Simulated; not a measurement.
# MgAu: equation of state

An exercise on one series of results from a longer session: the logs are not shown, and one member is left open.

Computed with an electronic-structure code (DFT PBE, scalar-relativistic, unless a step's input says otherwise).

**Starting point**

The structure is cubic, space group Pm-3m (No. 221). Conventional cell: a = 3.259 Å, b = 3.259 Å, c = 3.259 Å, α = 90.00°, β = 90.00°, γ = 90.00°. Mg (site symmetry m-3m) is surrounded by 8 Au at 2.82 Å. Au (site symmetry m-3m) is surrounded by 8 Mg at 2.82 Å.

As a file:

```xyz
2
Lattice="3.2590 0.0000 0.0000 0.0000 3.2590 0.0000 0.0000 0.0000 3.2590" Properties=species:S:1:pos:R:3 pbc="T T T"
Mg    1.6295    1.6295    1.6295
Au    0.0000    0.0000    0.0000
```

Structure: COD 9008804, as refined from experiment and not relaxed.

Atoms are numbered in the order of the input: Mg1, Au2.

Set-up of the first run:

Input file input.yaml:

```yaml
crystal:
  lattice:
    - [3.193037069, 0.0, 0.0]
    - [0.0, 3.193037069, 0.0]
    - [0.0, 0.0, 3.193037069]
  atoms:
    - { symbol: Mg, position: [0.5, 0.5, 0.5] }
    - { symbol: Au, position: [0.0, 0.0, 0.0] }
kpoints:
  mp_grid: { grid: [11, 11, 11] }
scf:
  occupations: { method: fermi_dirac, width: 0.05 }
hamiltonian:
  xc: pbe
  pseudopotentials: { kind: all_electron, lapw: { basis_error: 0.001 } }
output:
  forces: true
  stress: true
  eigenvalues: true
```

Steps of the session up to this table: Volume × 0.9405, LAPW; Volume × 0.9405, PAW; Volume × 0.9405, crystal datasets; Volume × 0.98, LAPW; Volume × 0.98, PAW; Volume × 1.02, LAPW; Volume × 1.02, PAW; Volume × 1.06, LAPW; Volume × 1.06, PAW; Volume × 1.06, crystal datasets.

One table of the session follows, with a row left open; its other results are not shown here.

| method | volume (Å³/atom) | pressure (GPa) |
| --- | --- | --- |
| LAPW | 16.277 | 10.96 |
| LAPW | 16.961 | 6.00 |
| LAPW | 17.307 | 3.88 |
| LAPW | 17.653 | 1.99 |
| LAPW | 18.345 | -1.22 |
| PAW | 16.277 | 11.00 |
| PAW | 16.961 | 6.03 |
| PAW | 17.307 | 3.91 |
| PAW | 17.653 | ? |
| PAW | 18.345 | -1.19 |
| crystal datasets | 16.277 | 10.96 |
| crystal datasets | 17.307 | 3.88 |
| crystal datasets | 18.345 | -1.22 |

Q: Estimate the row for PAW, 17.653 from the others.

As computed: pressure (GPa): 2.01. In the column «pressure (GPa)» it lies between LAPW, 17.653 (1.99) and LAPW, 17.307 (3.88).

To keep in mind: Warnings in the runs' records: gradients without spin orbit, crystal datasets made.

Run times: 13 timed runs behind this (inputs of 2 atoms) took 3 to 24 s of wall time each (median 9.9 s), on one thread (processor not recorded). The program was a development build.
